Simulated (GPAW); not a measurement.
# Rh (Fm-3m) in GPAW: further runs

One crystal, Rh, is run at these levels: revPBE+D3(BJ), revPBE+D4, BLYP+D3(BJ), BLYP+D4; tasks: relaxation of cell and atoms.

Everything below comes from runs of GPAW 26.7.0. Logs are shortened: lines on timing, memory, paths and dates and some standing lists are left out, and cuts for length are marked. The log counts tension as positive stress, the text compression.

## Step 1: The crystal as given

It takes space group Fm-3m (No. 225, cubic). Conventional cell: a = 3.796 Å, b = 3.796 Å, c = 3.796 Å, α = 90.00°, β = 90.00°, γ = 90.00°. Around Rh (site symmetry m-3m) lie 12 Rh at 2.68 Å.

## Step 2: Relaxation of cell and atoms, revPBE+D3(BJ)

The input, run.py:

```python
from ase.calculators.mixing import SumCalculator
from ase.filters import FrechetCellFilter
from ase.io import read, write
from ase.optimize import FIRE
from dftd3.ase import DFTD3
from gpaw import GPAW, PW

atoms = read('POSCAR')

calc = GPAW(mode=PW(600),
            xc='revPBE',
            kpts={'size': (12, 12, 12), 'gamma': True},
            occupations={'name': 'fermi-dirac', 'width': 0.05},
            nbands=16,
            convergence={'density': 1e-05, 'forces': 0.0001},
            maxiter=150,
            txt='gpaw.txt')
atoms.calc = SumCalculator([calc, DFTD3(method='revpbe', damping='d3bj')])
opt = FIRE(FrechetCellFilter(atoms), trajectory='relax.traj', logfile='-')
done = opt.run(fmax=0.01, steps=100)
calc.write('gs.gpw')
write('result.traj', atoms)
print('Converged:', done)
print('Cell:', atoms.cell.cellpar().round(4))
print('Volume:', round(atoms.get_volume(), 4))
print(atoms.get_scaled_positions().round(5))
```

The input, POSCAR:

```
Rh
1.0
    0.0000000000      1.8978500000      1.8978500000
    1.8978500000      0.0000000000      1.8978500000
    1.8978500000      1.8978500000      0.0000000000
Rh
1
Direct
    0.0000000000      0.0000000000      0.0000000000
```

Potentials or basis: the program's PAW data sets (release 1.2.1) made for this functional, pw.

Run with:

```
$ OMP_NUM_THREADS=1 python run.py
```

gpaw.txt:

```text
__  _  _
 | _ |_)|_||  |
 |__||  | ||/\| - 26.7.0

Input parameters:
  mode=PW(ecut=600.0),
  convergence={'density': 1e-05, 'forces': 0.0001},
  kpts=MonkhorstPack(size=(12, 12, 12), gamma=True),
  maxiter=150,
  nbands=16,
  occupations=Occupations(name='fermi-dirac', width=0.05),
  xc=XC(name='revPBE')

Diagonalizing LCAO Hamiltonian
Converting LCAO to pw mode

       Rh

Atoms  # Å, Bohr magnetons
|   | symbol |        x |        y |        z |    initial magnetic moments |
|---|--------|----------|----------|----------|-----------------------------|
| 0 |     Rh | 0.000000 | 0.000000 | 0.000000 | ( 0.0000,  0.0000,  0.0000) |

Unit cell  # Å
| periodic |        x |        y |        z |  lengths |    angles |
|----------|----------|----------|----------|----------|-----------|
|      yes | 0.000000 | 1.897850 | 1.897850 | 2.683965 | 60.000000 |
|      yes | 1.897850 | 0.000000 | 1.897850 | 2.683965 | 60.000000 |
|      yes | 1.897850 | 1.897850 | 0.000000 | 2.683965 | 60.000000 |

Number of symmetries: 48
Symmetry operations  # r_c * U_cc + t_c -> r_c
|    | kind |            matrix            |
|----|------|------------------------------|
|  0 |  σ   |  1, 0, 0,  1, 0,-1,  1,-1, 0 |
|  1 |  C2  |  1, 0, 0,  1,-1, 0,  1, 0,-1 |
|  2 |  E   |  1, 0, 0,  0, 1, 0,  0, 0, 1 |
|  3 |  σ   |  1, 0, 0,  0, 0, 1,  0, 1, 0 |
|  4 |  C4  |  1, 0,-1,  1, 0, 0,  1,-1, 0 |
|  5 |  S6  |  1, 0,-1,  1,-1, 0,  1, 0, 0 |
|  6 |  σ   |  1, 0,-1,  0, 1,-1,  0, 0,-1 |
|  7 |  C3  |  1, 0,-1,  0, 0,-1,  0, 1,-1 |
|  8 |  S6  |  1,-1, 0,  1, 0, 0,  1, 0,-1 |
|  9 |  C4  |  1,-1, 0,  1, 0,-1,  1, 0, 0 |
| 10 |  C3  |  1,-1, 0,  0,-1, 1,  0,-1, 0 |
| 11 |  σ   |  1,-1, 0,  0,-1, 0,  0,-1, 1 |
| 12 |  σ   |  0, 1, 0,  1, 0, 0,  0, 0, 1 |
| 13 |  C4  |  0, 1, 0,  0, 1,-1, -1, 1, 0 |
[... 214 lines left out ...]
Atoms  # Å, Bohr magnetons
|   | symbol |        x |         y |        z |    initial magnetic moments |
|---|--------|----------|-----------|----------|-----------------------------|
| 0 |     Rh | 0.000000 | -0.000000 | 0.000000 | ( 0.0000,  0.0000,  0.0000) |

Unit cell  # Å
| periodic |         x |         y |         z |  lengths |    angles |
|----------|-----------|-----------|-----------|----------|-----------|
|      yes | -0.000000 |  1.894388 |  1.894388 | 2.679070 | 60.000000 |
|      yes |  1.894388 | -0.000000 |  1.894388 | 2.679070 | 60.000000 |
|      yes |  1.894388 |  1.894388 | -0.000000 | 2.679070 | 60.000000 |

Number of symmetries: 48
Symmetry operations  # r_c * U_cc + t_c -> r_c
|    | kind |            matrix            |
|----|------|------------------------------|
|  0 |  σ   |  1, 0, 0,  1, 0,-1,  1,-1, 0 |
|  1 |  C2  |  1, 0, 0,  1,-1, 0,  1, 0,-1 |
|  2 |  E   |  1, 0, 0,  0, 1, 0,  0, 0, 1 |
|  3 |  σ   |  1, 0, 0,  0, 0, 1,  0, 1, 0 |
|  4 |  C4  |  1, 0,-1,  1, 0, 0,  1,-1, 0 |
|  5 |  S6  |  1, 0,-1,  1,-1, 0,  1, 0, 0 |
|  6 |  σ   |  1, 0,-1,  0, 1,-1,  0, 0,-1 |
|  7 |  C3  |  1, 0,-1,  0, 0,-1,  0, 1,-1 |
|  8 |  S6  |  1,-1, 0,  1, 0, 0,  1, 0,-1 |
|  9 |  C4  |  1,-1, 0,  1, 0,-1,  1, 0, 0 |
| 10 |  C3  |  1,-1, 0,  0,-1, 1,  0,-1, 0 |
| 11 |  σ   |  1,-1, 0,  0,-1, 0,  0,-1, 1 |
| 12 |  σ   |  0, 1, 0,  1, 0, 0,  0, 0, 1 |
| 13 |  C4  |  0, 1, 0,  0, 1,-1, -1, 1, 0 |
[... 144 lines left out ...]
SCF iterations
|iter     | |      energy | eigst |  dens |force |
|---------|-|-------------|-------|-------|------|
|iter:   1| |   -6.776647 | -2.86 |       |      |
|iter:   2| |   -6.776434 | -6.25 | -2.49 |      |
|iter:   3| |   -6.775728c| -4.99 | -2.55 |      |
|iter:   4| |   -6.775745c| -6.05 | -3.40 |      |
|iter:   5| |   -6.775757c| -5.88 | -3.69 |      |
|iter:   6| |   -6.775757c| -8.37c| -4.70 |      |
|iter:   7| |   -6.775757c| -8.73c| -4.97 |      |
|iter:   8| |   -6.775757c|-10.28c| -6.48c|      |
|iter:   9| |   -6.775757c|-11.03c| -6.79c|-25.73c|

Converged in 9 steps
Energy contributions relative to reference atoms: (reference = -130140.478630)

Energy contributions:
  Kinetic:          -1.918322
  Coulomb:          -0.386944
  Zero:             -0.019411
  External:          0.000000
  Xc:               -4.446884
  Entropy:          -0.008394
  Spinorbit:         0.000000
  ----------------------------
  Free energy:      -6.779954
  Extrapolated:     -6.775757
[... 27 lines left out ...]
Stress tensor  # eV/Ang^3
|         x |         y |         z |
|-----------|-----------|-----------|
| -0.092309 |  0.000000 |  0.000000 |
|  0.000000 | -0.092309 |  0.000000 |
|  0.000000 |  0.000000 | -0.092309 |

Forces  # eV/Ang
|       x |       y |       z |
|---------|---------|---------|
| 0.00000 | 0.00000 | 0.00000 |  # Rh   0

Interpolating wave functions to new cell

       Rh

Atoms  # Å, Bohr magnetons
|   | symbol |        x |         y |        z |    initial magnetic moments |
|---|--------|----------|-----------|----------|-----------------------------|
| 0 |     Rh | 0.000000 | -0.000000 | 0.000000 | ( 0.0000,  0.0000,  0.0000) |
[... 170 lines left out ...]
SCF iterations
|iter     | |      energy | eigst |  dens |force |
|---------|-|-------------|-------|-------|------|
|iter:   1| |   -6.767775 | -2.65 |       |      |
|iter:   2| |   -6.767434 | -6.04 | -2.39 |      |
|iter:   3| |   -6.766316c| -4.78 | -2.44 |      |
|iter:   4| |   -6.766346c| -5.83 | -3.29 |      |
|iter:   5| |   -6.766367c| -5.67 | -3.58 |      |
|iter:   6| |   -6.766367c| -8.16c| -4.59 |      |
|iter:   7| |   -6.766367c| -8.53c| -4.86 |      |
|iter:   8| |   -6.766367c|-10.11c| -6.37c|      |
|iter:   9| |   -6.766367c|-10.84c| -6.67c|-25.02c|

Converged in 9 steps
Energy contributions relative to reference atoms: (reference = -130140.478630)

Energy contributions:
  Kinetic:          -1.240641
  Coulomb:          -0.946462
  Zero:             -0.020138
  External:          0.000000
  Xc:               -4.554993
  Entropy:          -0.008267
  Spinorbit:         0.000000
  ----------------------------
  Free energy:      -6.770500
  Extrapolated:     -6.766367
[... 27 lines left out ...]
Stress tensor  # eV/Ang^3
|         x |         y |         z |
|-----------|-----------|-----------|
| -0.106358 | -0.000000 | -0.000000 |
| -0.000000 | -0.106358 |  0.000000 |
| -0.000000 |  0.000000 | -0.106358 |

Forces  # eV/Ang
|       x |        y |        z |
|---------|----------|----------|
| 0.00000 | -0.00000 | -0.00000 |  # Rh   0

Interpolating wave functions to new cell

       Rh

Atoms  # Å, Bohr magnetons
|   | symbol |        x |         y |        z |    initial magnetic moments |
|---|--------|----------|-----------|----------|-----------------------------|
| 0 |     Rh | 0.000000 | -0.000000 | 0.000000 | ( 0.0000,  0.0000,  0.0000) |

Unit cell  # Å
| periodic |         x |         y |         z |  lengths |    angles |
|----------|-----------|-----------|-----------|----------|-----------|
|      yes | -0.000000 |  1.890530 |  1.890530 | 2.673613 | 60.000000 |
|      yes |  1.890530 | -0.000000 |  1.890530 | 2.673613 | 60.000000 |
|      yes |  1.890530 |  1.890530 | -0.000000 | 2.673613 | 60.000000 |

Number of symmetries: 48
Symmetry operations  # r_c * U_cc + t_c -> r_c
|    | kind |            matrix            |
|----|------|------------------------------|
|  0 |  σ   |  1, 0, 0,  1, 0,-1,  1,-1, 0 |
|  1 |  C2  |  1, 0, 0,  1,-1, 0,  1, 0,-1 |
|  2 |  E   |  1, 0, 0,  0, 1, 0,  0, 0, 1 |
|  3 |  σ   |  1, 0, 0,  0, 0, 1,  0, 1, 0 |
|  4 |  C4  |  1, 0,-1,  1, 0, 0,  1,-1, 0 |
|  5 |  S6  |  1, 0,-1,  1,-1, 0,  1, 0, 0 |
|  6 |  σ   |  1, 0,-1,  0, 1,-1,  0, 0,-1 |
|  7 |  C3  |  1, 0,-1,  0, 0,-1,  0, 1,-1 |
|  8 |  S6  |  1,-1, 0,  1, 0, 0,  1, 0,-1 |
|  9 |  C4  |  1,-1, 0,  1, 0,-1,  1, 0, 0 |
| 10 |  C3  |  1,-1, 0,  0,-1, 1,  0,-1, 0 |
| 11 |  σ   |  1,-1, 0,  0,-1, 0,  0,-1, 1 |
| 12 |  σ   |  0, 1, 0,  1, 0, 0,  0, 0, 1 |
| 13 |  C4  |  0, 1, 0,  0, 1,-1, -1, 1, 0 |
[... 136 lines left out ...]
convergence criteria:
- Maximum integral of absolute [dens]ity change: 1e-05 electrons / valence electron
- Maximum change in the atomic [forces] across last 2 cycles: 0.0001 eV/Ang OR
Maximum error relative to the maximum force is below inf
- Maximum [total energy] change in last 3 cyles: 0.0005 eV / valence electron
- Maximum integral of absolute [eigenst]ate change: 4e-08 eV^2 / valence electron
maximum number of iterations: 150

SCF iterations
|iter     | |      energy | eigst |  dens |force |
|---------|-|-------------|-------|-------|------|
|iter:   1| |   -6.767653 | -4.39 |       |      |
|iter:   2| |   -6.767649 | -7.79c| -3.28 |      |
|iter:   3| |   -6.767643c| -6.55 | -3.34 |      |
|iter:   4| |   -6.767644c| -7.60c| -4.19 |      |
|iter:   5| |   -6.767644c| -7.42c| -4.47 |      |
|iter:   6| |   -6.767644c| -8.59c| -5.48c|      |
|iter:   7| |   -6.767644c| -8.92c| -5.76c|-25.73c|

Converged in 7 steps
Energy contributions relative to reference atoms: (reference = -130140.478630)

Energy contributions:
  Kinetic:          -1.328392
  Coulomb:          -0.874028
  Zero:             -0.020057
  External:          0.000000
  Xc:               -4.541026
  Entropy:          -0.008283
  Spinorbit:         0.000000
  ----------------------------
  Free energy:      -6.771786
  Extrapolated:     -6.767644
[... 269 lines left out ...]
Stress tensor  # eV/Ang^3
|         x |         y |         z |
|-----------|-----------|-----------|
| -0.101226 |  0.000000 | -0.000000 |
|  0.000000 | -0.101226 | -0.000000 |
| -0.000000 | -0.000000 | -0.101226 |

Forces  # eV/Ang
|        x |        y |       z |
|----------|----------|---------|
| -0.00000 | -0.00000 | 0.00000 |  # Rh   0

Interpolating wave functions to new cell

       Rh

Atoms  # Å, Bohr magnetons
|   | symbol |        x |         y |        z |    initial magnetic moments |
|---|--------|----------|-----------|----------|-----------------------------|
| 0 |     Rh | 0.000000 | -0.000000 | 0.000000 | ( 0.0000,  0.0000,  0.0000) |
[... 222 lines left out ...]
Stress tensor  # eV/Ang^3
|         x |         y |         z |
|-----------|-----------|-----------|
| -0.097087 |  0.000000 | -0.000000 |
|  0.000000 | -0.097087 | -0.000000 |
| -0.000000 | -0.000000 | -0.097087 |

Forces  # eV/Ang
|       x |        y |       z |
|---------|----------|---------|
| 0.00000 | -0.00000 | 0.00000 |  # Rh   0

# Writing to gs.gpw (mode='')
```

Wall time 37 s (1 thread of Arm Neoverse V2, shared host); peak memory 0.19 GiB.

Results:

```yaml
Free_energy: -8.0251 eV
Relaxed_volume: 13.56 Å³/atom
Relaxed_cell: a = 2.677 Å, b = 2.677 Å, c = 2.677 Å, α = 60.00°, β = 60.00°, γ = 60.00°
Space_group_after_relaxing_to_0.05_Å: Fm-3m (No. 225)
Energy_gained_by_relaxing: 0.8 meV/atom
Ionic_steps: 6
Pressure_after_relaxing: 0.1 GPa
Band_gap_on_the_k_mesh: none (metal or under the smearing width)
Dispersion_energy_per_atom: -1.248 eV
```

The path:
| step | energy change (eV) | largest force (eV/Å) | pressure (GPa) | volume (Å³) |
| --- | --- | --- | --- | --- |
| 1 | 0.0000 | 0.0000 | -2.14 | 13.67 |
| 2 | -0.0007 | 0.0000 | -0.61 | 13.60 |
| 3 | -0.0005 | 0.0000 | 1.43 | 13.50 |
| 4 | -0.0006 | 0.0000 | 1.16 | 13.51 |
| 5 | -0.0007 | 0.0000 | 0.68 | 13.54 |
| 6 | -0.0008 | 0.0000 | 0.08 | 13.56 |

Final structure:
```
Rh
1.0
     0.00000    1.89287    1.89287
     1.89287    0.00000    1.89287
     1.89287    1.89287    0.00000
Rh
1
Direct
  0.00000 0.00000 0.00000
```

Levels at points of the mesh, in eV from the Fermi level:
| k point | band 3 | band 4 | band 5 | band 6 | band 7 | band 8 | band 9 | band 10 | band 11 | band 12 |
| --- | --- | --- | --- | --- | --- | --- | --- | --- | --- | --- |
| (0.00, 0.00, 0.00) | -46.43 | -8.02 | -3.15 | -3.15 | -3.15 | -1.04 | -1.04 | 16.37 | 22.16 | 22.16 |
| (0.50, 0.50, 0.00) | -46.72 | -6.43 | -6.04 | 0.52 | 0.99 | 0.99 | 3.31 | 12.44 | 13.77 | 13.77 |
| (0.50, 0.50, 0.50) | -46.54 | -6.19 | -3.23 | -3.23 | 0.55 | 0.55 | 0.74 | 8.80 | 15.80 | 22.51 |

Caveat: the real-space grid changes only in steps as the cell moves; pairwise dispersion overbinds metals, which lowers pressure and volume.

## Step 3: Relaxation of cell and atoms, revPBE+D4, target pressure -1 GPa, at which the enthalpy is minimised

Edit run.py of step 2 so:

```diff
@@ -3,7 +3,8 @@
 from ase.io import read, write
-from ase.optimize import FIRE
-from dftd3.ase import DFTD3
+from ase.optimize import BFGS
+from ase.units import GPa
+from dftd4.ase import DFTD4
 from gpaw import GPAW, PW
 
-atoms = read('POSCAR')
+atoms = read('Rh.xyz')
 
@@ -17,5 +18,5 @@
             txt='gpaw.txt')
-atoms.calc = SumCalculator([calc, DFTD3(method='revpbe', damping='d3bj')])
-opt = FIRE(FrechetCellFilter(atoms), trajectory='relax.traj', logfile='-')
-done = opt.run(fmax=0.01, steps=100)
+atoms.calc = SumCalculator([calc, DFTD4(method='revpbe')])
+opt = BFGS(FrechetCellFilter(atoms, scalar_pressure=-1 * GPa), trajectory='relax.traj', logfile='-')
+done = opt.run(fmax=0.02, steps=60)
 calc.write('gs.gpw')
```

The input, Rh.xyz:

```xyz
1
Lattice="0.0000000000 1.8978500000 1.8978500000 1.8978500000 0.0000000000 1.8978500000 1.8978500000 1.8978500000 0.0000000000" Properties=species:S:1:pos:R:3 pbc="T T T"
Rh     0.0000000000      0.0000000000      0.0000000000
```

Potentials or basis: the program's PAW data sets (release 1.2.1) made for this functional, pw.

Run with:

```
$ OMP_NUM_THREADS=1 python run.py
```

It took 17 s on 1 thread of Arm Neoverse V2, shared host; peak memory 0.15 GiB.

It converged, with:

```
Free energy                                            : -8.2105 eV
Relaxed volume                                         : 13.58 Å³/atom
Relaxed cell                                           : a = 2.678 Å, b = 2.678 Å, c = 2.678 Å, α = 60.00°, β = 60.00°, γ = 60.00°
Space group after relaxing (to 0.05 Å)                 : Fm-3m (No. 225)
Energy change on relaxing (the enthalpy is what falls) : -1.2 meV/atom
Ionic steps                                            : 2
Pressure after relaxing                                : -0.9 GPa
Band gap on the k mesh                                 : none (metal or under the smearing width)
Dispersion energy per atom                             : -1.432 eV
```

Step by step:
| step | energy change (eV) | largest force (eV/Å) | pressure (GPa) | volume (Å³) |
| --- | --- | --- | --- | --- |
| 1 | 0.0000 | 0.0000 | -2.85 | 13.67 |
| 2 | -0.0012 | 0.0000 | -0.95 | 13.58 |

Final structure:
```
Rh
1.0
     0.00000    1.89357    1.89357
     1.89357    0.00000    1.89357
     1.89357    1.89357    0.00000
Rh
1
Direct
  0.00000 0.00000 0.00000
```

Levels at points of the mesh, in eV from the Fermi level:
| k point | band 5 | band 6 | band 7 | band 8 | band 9 | band 10 |
| --- | --- | --- | --- | --- | --- | --- |
| (0.00, 0.00, 0.00) | -3.14 | -3.14 | -3.14 | -1.04 | -1.04 | 16.37 |
| (0.50, 0.50, 0.00) | -6.03 | 0.52 | 0.98 | 0.98 | 3.31 | 12.42 |
| (0.50, 0.50, 0.50) | -3.23 | -3.23 | 0.55 | 0.55 | 0.74 | 8.79 |

Caveat: the real-space grid changes only in steps as the cell moves; pairwise dispersion overbinds metals, which lowers pressure and volume.

(Part 1 of 2 ends here.)
